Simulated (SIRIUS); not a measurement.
**NbC (Niobocarbide) in SIRIUS: convergence with radial points in a sphere**

Crystal: NbC (Niobocarbide).

```
Nb C
1.0
     0.00000    2.23455    2.23455
     2.23455    0.00000    2.23455
     2.23455    2.23455    0.00000
Nb C
1 1
Direct
  0.00000 0.00000 0.00000
  0.50000 0.50000 0.50000
```

```yaml
Program: SIRIUS 7.12.0
Task: convergence study
Functional: PBE
Potentials_or_basis: all-electron FP-LAPW
Cutoff: 246 eV
Basis: apw+lo standard
k_mesh: 10 × 10 × 10
Occupations: fermi-dirac, width 0.05 eV
Spin: no spin polarisation
```

These are the settings of the first run; the series varies radial points in a sphere, with any setting tied to it.

Hardware: 1 thread of Arm Neoverse V1, on a shared host.

Q: The values tried are 200, 300, 450, 700, 1000, 1500, loosest first. From which on does the energy stay within 1 meV/atom of the tightest run that finished?

A: From 450 on.

```csv
radial points in a sphere,"energy less the tightest run, at zero smearing (meV/atom)",SCF cycles,CPU time (s),peak memory (GiB)
200,-10.15,7,51,0.4
300,-2.12,7,52,0.41
450,-0.47,7,55,0.44
700,-0.08,7,61,0.48
1000,-0.02,7,65,0.54
1500,0.00,7,75,0.63
```

The tightest run that finished is the yardstick and may itself not be fully converged.
